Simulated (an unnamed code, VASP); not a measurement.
## Two plane-wave programs on GaSb

```
CELL_PARAMETERS angstrom
4.15650 0.00000 0.00000
-2.07825 3.59964 0.00000
2.07825 -1.19988 3.59780
ATOMIC_POSITIONS crystal
Ga 0.99698 0.00302 0.00905
Sb 0.75302 0.24698 0.74095
```

Change from the starting cell: band edges of the strained film's bulk.

Alike in both runs: task single point; functional PBEsol; k mesh 9 × 9 × 9; occupations gaussian, width 0.1 eV; no spin polarisation.

```csv
,VASP,unnamed code
version,VASP 6.6.1,unnamed code
potentials or method,"VASP PAW PBE potentials, release 64 (Ga_d, Sb)","scalar-relativistic, plane waves, PAW"
plane-wave cutoff (eV),520,420
valence electrons in the cell,18,28
```

```tsv
	VASP	unnamed code	unnamed code less VASP
gap on the k mesh at the Fermi level (eV)	0.10	0.10	+0.002
least direct gap on the mesh (eV)	0.11	0.10	-0.010
pressure (GPa)	3.6	3.4	-0.13
largest component of the traceless stress (GPa)	3.45	3.44	-0.003
```

The functional is the same, so the differences come from potentials, cutoffs and numerics. The two sets of potentials don't hold the same shells in valence.

Caveats: the PAW data sets were made with another functional, which shifts forces and pressure a little (VASP); spin-orbit coupling is left out, which moves the levels of the heavy elements; an odd mesh through Γ misses points on the zone boundary, where band edges often lie.
